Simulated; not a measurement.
Runs of the program on EuZn2Sb2. Symmetry: P-3m1, No. 164, trigonal system. The conventional cell has a = 4.511 Å, b = 4.511 Å, c = 7.523 Å, α = 90.00°, β = 90.00°, γ = 120.00°. Eu (site symmetry -3m) is surrounded by 6 Sb at 3.29 Å and 6 Zn at 3.77 Å. Around Sb (site symmetry 3m) lie 4 Zn at 2.70 to 2.79 Å. Zn (site symmetry 3m) has 4 Sb at 2.70 to 2.79 Å as nearest neighbours. The cell is a database's computed one.

```tsv
task	level	spin	cell	k mesh	points for each segment of the path	gap on the mesh (eV)	pressure (GPa)	moment (μB)	relaxed volume (Å³/atom)	largest force (eV/Å)
relaxation of cell and atoms	LDA	collinear, ferromagnetic start	relaxed	7 × 7 × 4	-	-	0.0	6.92	24.24	0.01
band structure	LDA	non-collinear, ferromagnetic start, SOC	as given	5 × 5 × 3	14	none	-4.0	6.88	-	0.01
relaxation of cell and atoms	PBEsol	collinear, ferromagnetic start	relaxed	7 × 7 × 4	-	-	0.0	6.93	25.19	-
band structure	LDA	collinear, ferromagnetic start	as given	7 × 7 × 4	14	none	-4.0	(a)	-	(b)
band structure	PBEsol	collinear, ferromagnetic start	as given	7 × 7 × 4	14	none	-2.1	6.95	-	0.09
```

Alike in all rows: potentials or basis built-in PAW; cutoff (eV) 420; smearing fermi-dirac 0.05 eV.

**Question.** Fill in the values left out.

**Answer.** (a) 6.94; (b) 0.02.

Caveats: a cell with one magnetic atom can't hold antiferromagnetic order, which such compounds often take; without U or exact exchange the f levels are misplaced, which can close gaps and shift moments and volumes; the PAW data sets come from PBE, with cores solved anew for the run's functional, which leaves a small shift of forces and pressure; spin-orbit coupling is left out, which moves the levels of the heavy elements (some runs); the plane-wave basis is chosen anew once the cell has moved, so the energies of steps on either side of that aren't comparable (some runs); the thresholds are loose for stress (some runs).

A k mesh can miss the band edges, and rows without SOC leave out spin-orbit coupling on Eu, Sb.

A gap of «none» marks a metal or a gap under the smearing width.

Wall times with 5 atoms in the input: PBEsol band structure, 34 s; LDA band structure, 34 s; PBEsol cell relaxation, 50 s; LDA cell relaxation, 56 s; LDA band structure with spin-orbit coupling, 2.8 min. They ran on 2 threads of AMD EPYC 7R13 (Zen 3) or Intel Xeon Platinum 8488C (Sapphire Rapids). Launch command: `dft run input.yaml --threads 2 --pin off --max-ram 5632MiB --backend cpu --events-out ev --progress --plain --runs-dir out`. Each time covers all that its run computed. The hosts were shared, so the times are rough. The program was a development build.
